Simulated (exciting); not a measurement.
# NbC (Niobocarbide) (Fm-3m) in exciting: reference runs

How does NbC (Niobocarbide) come out in PBE? The cell is run as given, and energy against volume gives the equilibrium volume and stiffness.

All numbers are computed with exciting sodium; they aren't measurements. Logs are shortened: lines on timing, memory, paths and dates and some standing lists are left out, and cuts for length are marked.

### Step 1. The structure

The structure is cubic, space group Fm-3m (No. 225). Conventional cell: a = 4.469 Å, b = 4.469 Å, c = 4.469 Å, α = 90.00°, β = 90.00°, γ = 90.00°. Nb (site symmetry m-3m) is surrounded by 6 C at 2.23 Å. C (site symmetry m-3m) is surrounded by 6 Nb at 2.23 Å.

### Step 2. Single point, PBE

File input.xml:

```xml
<input>
  <title>NbC</title>
  <structure speciespath="./" tshift="false">
    <crystal scale="1">
      <basevect>0.000000000000 4.222687511783 4.222687511783</basevect>
      <basevect>4.222687511783 0.000000000000 4.222687511783</basevect>
      <basevect>4.222687511783 4.222687511783 0.000000000000</basevect>
    </crystal>
    <species speciesfile="Nb.xml" rmt="2.3">
      <atom coord="0.000000000000 0.000000000000 0.000000000000"/>
    </species>
    <species speciesfile="C.xml" rmt="1.45">
      <atom coord="0.500000000000 0.500000000000 0.500000000000"/>
    </species>
  </structure>
  <groundstate do="fromscratch" ngridk="10 10 10" rgkmax="7.5" gmaxvr="14" lmaxapw="10" lmaxmat="10" lmaxvr="8" xctype="GGA_PBE" stype="Fermi Dirac" swidth="0.00183747" nempty="14" ValenceRelativity="iora*" epsengy="1e-05" epspot="1e-05" maxscl="60" tforce="true" outputlevel="normal"/>
  <properties>
    <chargedensityplot>
      <plot3d>
        <box grid="16 16 16">
          <origin coord="0 0 0"/>
          <point coord="1 0 0"/>
          <point coord="0 1 0"/>
          <point coord="0 0 1"/>
        </box>
      </plot3d>
    </chargedensityplot>
    <elfplot>
      <plot3d>
        <box grid="16 16 16">
          <origin coord="0 0 0"/>
          <point coord="1 0 0"/>
          <point coord="0 1 0"/>
          <point coord="0 0 1"/>
        </box>
      </plot3d>
    </elfplot>
    <exccplot>
      <plot3d>
        <box grid="16 16 16">
          <origin coord="0 0 0"/>
          <point coord="1 0 0"/>
          <point coord="0 1 0"/>
          <point coord="0 0 1"/>
        </box>
      </plot3d>
    </exccplot>
  </properties>
</input>
```

Potentials or basis: all-electron LAPW+lo, shipped species files, valence relativity iora*.

The run is started by

```console
$ OMP_NUM_THREADS=1 exciting_smp
```

INFO.OUT:

```text
================================================================================
EXCITING SODIUM started
[... 10 lines left out ...]

 Lattice vectors (cartesian) :
      0.0000000000      4.2226875118      4.2226875118
      4.2226875118      0.0000000000      4.2226875118
      4.2226875118      4.2226875118      0.0000000000

 Reciprocal lattice vectors (cartesian) :
     -0.7439794313      0.7439794313      0.7439794313
      0.7439794313     -0.7439794313      0.7439794313
      0.7439794313      0.7439794313     -0.7439794313

 Unit cell volume                           :     150.5902406271
 Brillouin zone volume                      :       1.6471865136

 Species :    1 (Nb)
     parameters loaded from                 :    Nb.xml
     name                                   :    niobium
     nuclear charge                         :     -41.00000000
     electronic charge                      :      41.00000000
     atomic mass                            :  169357.97030000
     muffin-tin radius                      :       2.30000000
     # of radial points in muffin-tin       :     400

     atomic positions (lattice) :
       1 :   0.00000000  0.00000000  0.00000000

 Species :    2 (C)
     parameters loaded from                 :    C.xml
     name                                   :    carbon
     nuclear charge                         :      -6.00000000
     electronic charge                      :       6.00000000
     atomic mass                            :   21894.16673000
     muffin-tin radius                      :       1.45000000
     # of radial points in muffin-tin       :     250

     atomic positions (lattice) :
       1 :   0.50000000  0.50000000  0.50000000

 Total number of atoms per unit cell        :       2

 Spin treatment                             :    spin-unpolarised

 Number of Bravais lattice symmetries       :      48
 Number of crystal symmetries               :      48

 k-point grid                               :      10   10   10
 Total number of k-points                   :      47
 k-point set is reduced with crystal symmetries

 R^MT_min * |G+k|_max (rgkmax)              :       7.50000000
[... 22 lines left out ...]
 Maximum number of plane-waves              :     364
 Total number of local-orbitals             :      17

 Exchange-correlation type                  :      20
     Perdew-Burke-Ernzerhof, Phys. Rev. Lett. 77, 3865 (1996)
     Generalised gradient approximation (GGA)

 Smearing scheme                            :    Fermi-Dirac
 Smearing width                             :       0.00183747

 Using multisecant Broyden potential mixing
[... 16 lines left out ...]
+ SCF iteration number :    1                                                  +
++++++++++++++++++++++++++++++++++++++++++++++++++++++++++++++++++++++++++++++++
 Total energy                               :     -3845.91874387
 _______________________________________________________________
 Fermi energy                               :         0.52219608
 Kinetic energy                             :      4001.11894287
 Coulomb energy                             :     -7722.63319508
 Exchange energy                            :      -122.07007596
 Correlation energy                         :        -2.33441570
[... 531 lines left out ...]
 RMS change in effective potential (target) :  0.384624E-08  ( 0.100000E-04)
 Absolute change in total energy   (target) :  0.227397E-06  ( 0.100000E-04)
 Charge distance                   (target) :  0.950314E-09  ( 0.100000E-04)
 Abs. change in max-nonIBS-force   (target) :   0.00000      ( 0.500000E-04)

++++++++++++++++++++++++++++++++++++++++++++++++++++++++++++++++++++++++++++++++
| Convergency criteria checked for the last 2 iterations                       +
| Convergence targets achieved. Performing final SCF iteration                 +
++++++++++++++++++++++++++++++++++++++++++++++++++++++++++++++++++++++++++++++++
 Total energy                               :     -3858.61863694
 _______________________________________________________________
 Fermi energy                               :         0.53127274
 Kinetic energy                             :      3992.14892315
 Coulomb energy                             :     -7726.25500421
 Exchange energy                            :      -122.15649794
 Correlation energy                         :        -2.35605794

 DOS at Fermi energy (states/Ha/cell)       :         7.44192606

 Electron charges :
     core                                   :        30.00000000
     core leakage                           :         0.00008610
     valence                                :        17.00000000
     interstitial                           :         4.30022768
     charge in muffin-tin spheres :
                  atom     1    Nb          :        38.42809575
                  atom     2     C          :         4.27167657
     total charge in muffin-tins            :        42.69977232
     total charge                           :        47.00000000

++++++++++++++++++++++++++++++++++++++++++++++++++++++++++++++++++++++++++++++++
+ Self-consistent loop stopped                                                 +
++++++++++++++++++++++++++++++++++++++++++++++++++++++++++++++++++++++++++++++++
 STATE.OUT is written

--------------------------------------------------------------------------------
- Writing atomic positions and forces                                          -
--------------------------------------------------------------------------------

 Atomic positions (lattice) :
 atom     1  Nb  :     0.00000000    0.00000000    0.00000000
 atom     2   C  :     0.50000000    0.50000000    0.50000000

 Total atomic forces including IBS (cartesian) :
 atom     1  Nb  :     0.00000000   -0.00000000    0.00000000
 atom     2   C  :    -0.00000000    0.00000000   -0.00000000

 Atomic force components including IBS (cartesian) :
 atom     1  Nb  :    -0.00000000    0.00000000   -0.00000000   HF force
                 :     0.00000000    0.00000000    0.00000000   core correction
                 :     0.00000000    0.00000000    0.00000000   IBS correction
 atom     2   C  :     0.00000000    0.00000000    0.00000000   HF force
                 :    -0.00000000   -0.00000000   -0.00000000   core correction
                 :     0.00000000   -0.00000000   -0.00000000   IBS correction

********************************************************************************
* Groundstate module stopped                                                   *
********************************************************************************

--------------------------------------------------------------------------------
- CAUTION! Warnings have been written in file WARNING.OUT !                    -
--------------------------------------------------------------------------------
================================================================================
| EXCITING SODIUM stopped                                                      =
================================================================================
```

stdout:

```text
Info(rhoplot):
 3D density plot written to RHO3D.xml

Info(potplot):
 3D Coulomb potential plot written to VCL3D.xml
 3D exchange-correlation potential plot written to VXC3D.xml

Info(elfplot): 3D ELF plot written to ELF3D.xml
```

WARNINGS.OUT:

```text
Inversion symmetry is present. Consider using input%groundstate%solver%type = "inversionsymmetry"
```

Run time: 2.7 min. Hardware: 1 thread of Arm Neoverse V2, shared host; peak memory 0.12 GiB.

Results:

```
Free energy                                       : -104998.3649 eV
Band gap on the k mesh                            : none (metal or under the smearing width)
All electrons inside the program's atomic spheres : Nb 38.43; C 4.27 (radii Nb 2.3, C 1.45 bohr)
```

Caveat: the log's total energy holds no entropy term; the free energy is that total less TS from the occupations.

### Step 3. Equation of state, PBE, 10.49 Å³/atom (volume scaled by 0.94)

File input.xml:

```xml
<input>
  <title>NbC</title>
  <structure speciespath="./" tshift="false">
    <crystal scale="1">
      <basevect>0.000000000000 4.136486027931 4.136486027931</basevect>
      <basevect>4.136486027931 0.000000000000 4.136486027931</basevect>
      <basevect>4.136486027931 4.136486027931 0.000000000000</basevect>
    </crystal>
    <species speciesfile="Nb.xml" rmt="2.3">
      <atom coord="0.000000000000 0.000000000000 0.000000000000"/>
    </species>
    <species speciesfile="C.xml" rmt="1.45">
      <atom coord="0.500000000000 0.500000000000 0.500000000000"/>
    </species>
  </structure>
  <groundstate do="fromscratch" ngridk="10 10 10" rgkmax="7.5" gmaxvr="14" lmaxapw="10" lmaxmat="10" lmaxvr="8" xctype="GGA_PBE" stype="Fermi Dirac" swidth="0.00183747" nempty="14" ValenceRelativity="iora*" epsengy="1e-05" epspot="1e-05" maxscl="60" outputlevel="normal"/>
</input>
```

Potentials or basis: all-electron LAPW+lo, shipped species files, valence relativity iora*.

The run is started by

```console
$ OMP_NUM_THREADS=1 exciting_smp
```

Run time: 2 min. Hardware: 1 thread of Arm Neoverse V2, shared host; peak memory 0.12 GiB.

The run converged. Its results:

```yaml
Free_energy: -104998.2498 eV
Band_gap_on_the_k_mesh: none (metal or under the smearing width)
All_electrons_inside_the_program's_atomic_spheres: Nb 38.54; C 4.32 (radii Nb 2.3, C 1.45 bohr)
```

Caveat: the log's total energy holds no entropy term; the free energy is that total less TS from the occupations.

### Step 4. Equation of state, PBE, 10.71 Å³/atom (volume scaled by 0.96)

input.xml, as its differences from that of step 3:

```diff
@@ -4,5 +4,5 @@
     <crystal scale="1">
-      <basevect>0.000000000000 4.136486027931 4.136486027931</basevect>
-      <basevect>4.136486027931 0.000000000000 4.136486027931</basevect>
-      <basevect>4.136486027931 4.136486027931 0.000000000000</basevect>
+      <basevect>0.000000000000 4.165617171114 4.165617171114</basevect>
+      <basevect>4.165617171114 0.000000000000 4.165617171114</basevect>
+      <basevect>4.165617171114 4.165617171114 0.000000000000</basevect>
     </crystal>
```

The run is started by

```console
$ OMP_NUM_THREADS=1 exciting_smp
```

Run time: 2 min. Hardware: 1 thread of Arm Neoverse V2, shared host; peak memory 0.12 GiB.

Results (log left out):

```yaml
Free_energy: -104998.3090 eV
Band_gap_on_the_k_mesh: none (metal or under the smearing width)
All_electrons_inside_the_program's_atomic_spheres: Nb 38.50; C 4.31 (radii Nb 2.3, C 1.45 bohr)
```

Caveat: the log's total energy holds no entropy term; the free energy is that total less TS from the occupations.

### Step 5. Equation of state, PBE, 10.93 Å³/atom (volume scaled by 0.98)

input.xml, as its differences from that of step 4:

```diff
@@ -4,5 +4,5 @@
     <crystal scale="1">
-      <basevect>0.000000000000 4.165617171114 4.165617171114</basevect>
-      <basevect>4.165617171114 0.000000000000 4.165617171114</basevect>
-      <basevect>4.165617171114 4.165617171114 0.000000000000</basevect>
+      <basevect>0.000000000000 4.194346473297 4.194346473297</basevect>
+      <basevect>4.194346473297 0.000000000000 4.194346473297</basevect>
+      <basevect>4.194346473297 4.194346473297 0.000000000000</basevect>
     </crystal>
```

The run is started by

```console
$ OMP_NUM_THREADS=1 exciting_smp
```

Run time: 2.3 min. Hardware: 1 thread of Arm Neoverse V2, shared host; peak memory 0.12 GiB.

The run converged. Its results:

```
Free energy                                       : -104998.3468 eV
Band gap on the k mesh                            : none (metal or under the smearing width)
All electrons inside the program's atomic spheres : Nb 38.46; C 4.29 (radii Nb 2.3, C 1.45 bohr)
```

Caveat: the log's total energy holds no entropy term; the free energy is that total less TS from the occupations.

### Step 6. Equation of state, PBE, 11.16 Å³/atom

input.xml, as its differences from that of step 5:

```diff
@@ -4,5 +4,5 @@
     <crystal scale="1">
-      <basevect>0.000000000000 4.194346473297 4.194346473297</basevect>
-      <basevect>4.194346473297 0.000000000000 4.194346473297</basevect>
-      <basevect>4.194346473297 4.194346473297 0.000000000000</basevect>
+      <basevect>0.000000000000 4.222687511783 4.222687511783</basevect>
+      <basevect>4.222687511783 0.000000000000 4.222687511783</basevect>
+      <basevect>4.222687511783 4.222687511783 0.000000000000</basevect>
     </crystal>
```

Potentials or basis: all-electron LAPW+lo, shipped species files, valence relativity iora*.

The run is started by

```console
$ OMP_NUM_THREADS=1 exciting_smp
```

Wall time 2.4 min (1 thread of Arm Neoverse V2, shared host); peak memory 0.12 GiB.

It converged, with:

```yaml
Free_energy: -104998.3649 eV
Band_gap_on_the_k_mesh: none (metal or under the smearing width)
All_electrons_inside_the_program's_atomic_spheres: Nb 38.43; C 4.27 (radii Nb 2.3, C 1.45 bohr)
```

Caveat: the log's total energy holds no entropy term; the free energy is that total less TS from the occupations.

### Step 7. Equation of state, PBE, 11.38 Å³/atom (volume scaled by 1.02)

input.xml, as its differences from that of step 6:

```diff
@@ -4,5 +4,5 @@
     <crystal scale="1">
-      <basevect>0.000000000000 4.222687511783 4.222687511783</basevect>
-      <basevect>4.222687511783 0.000000000000 4.222687511783</basevect>
-      <basevect>4.222687511783 4.222687511783 0.000000000000</basevect>
+      <basevect>0.000000000000 4.250653144646 4.250653144646</basevect>
+      <basevect>4.250653144646 0.000000000000 4.250653144646</basevect>
+      <basevect>4.250653144646 4.250653144646 0.000000000000</basevect>
     </crystal>
```

The run is started by

```console
$ OMP_NUM_THREADS=1 exciting_smp
```

It took 3 min on 1 thread of Arm Neoverse V2, shared host; peak memory 0.12 GiB.

Results (log left out):

- Free energy: -104998.3654 eV
- Band gap on the k mesh: none (metal or under the smearing width)
- All electrons inside the program's atomic spheres: Nb 38.40; C 4.26 (radii Nb 2.3, C 1.45 bohr)

Caveat: the log's total energy holds no entropy term; the free energy is that total less TS from the occupations.

### Step 8. Equation of state, PBE, 11.60 Å³/atom (volume scaled by 1.04)

input.xml, as its differences from that of step 7:

```diff
@@ -4,5 +4,5 @@
     <crystal scale="1">
-      <basevect>0.000000000000 4.250653144646 4.250653144646</basevect>
-      <basevect>4.250653144646 0.000000000000 4.250653144646</basevect>
-      <basevect>4.250653144646 4.250653144646 0.000000000000</basevect>
+      <basevect>0.000000000000 4.278255561944 4.278255561944</basevect>
+      <basevect>4.278255561944 0.000000000000 4.278255561944</basevect>
+      <basevect>4.278255561944 4.278255561944 0.000000000000</basevect>
     </crystal>
```

The run is started by

```console
$ OMP_NUM_THREADS=1 exciting_smp
```

It took 2.6 min on 1 thread of Arm Neoverse V2, shared host; peak memory 0.12 GiB.

The run converged. Its results:

| Item | Value |
| --- | --- |
| Free energy | -104998.3504 eV |
| Band gap on the k mesh | none (metal or under the smearing width) |
| All electrons inside the program's atomic spheres | Nb 38.37; C 4.24 (radii Nb 2.3, C 1.45 bohr) |

Caveat: the log's total energy holds no entropy term; the free energy is that total less TS from the occupations.

### Step 9. Equation of state, PBE, 11.83 Å³/atom (volume scaled by 1.06)

input.xml, as its differences from that of step 8:

```diff
@@ -4,5 +4,5 @@
     <crystal scale="1">
-      <basevect>0.000000000000 4.278255561944 4.278255561944</basevect>
-      <basevect>4.278255561944 0.000000000000 4.278255561944</basevect>
-      <basevect>4.278255561944 4.278255561944 0.000000000000</basevect>
+      <basevect>0.000000000000 4.305506332013 4.305506332013</basevect>
+      <basevect>4.305506332013 0.000000000000 4.305506332013</basevect>
+      <basevect>4.305506332013 4.305506332013 0.000000000000</basevect>
     </crystal>
```

Potentials or basis: all-electron LAPW+lo, shipped species files, valence relativity iora*.

The run is started by

```console
$ OMP_NUM_THREADS=1 exciting_smp
```

Wall time 3.1 min (1 thread of Arm Neoverse V2, shared host); peak memory 0.13 GiB.

Results (log left out):

```
Free energy                                       : -104998.3212 eV
Band gap on the k mesh                            : none (metal or under the smearing width)
All electrons inside the program's atomic spheres : Nb 38.34; C 4.23 (radii Nb 2.3, C 1.45 bohr)
```

Caveat: the log's total energy holds no entropy term; the free energy is that total less TS from the occupations.

### Step 10. Equation of state, PBE

This step only gathers the single runs of the series.

What came out:

```
Equilibrium volume                      : 11.28 Å³/atom
Bulk modulus                            : 299 GPa
Pressure derivative of the bulk modulus : 4.5
```

Energy against volume, from the lowest point:
| volume (Å³/atom) | energy (meV/atom) |
| --- | --- |
| 10.488 | 57.78 |
| 10.711 | 28.18 |
| 10.934 | 9.29 |
| 11.158 | 0.22 |
| 11.381 | 0.00 |
| 11.604 | 7.49 |
| 11.827 | 22.07 |

PBE usually gives volumes a little too large and moduli too small. Zero-point motion and thermal expansion aren't in these numbers.
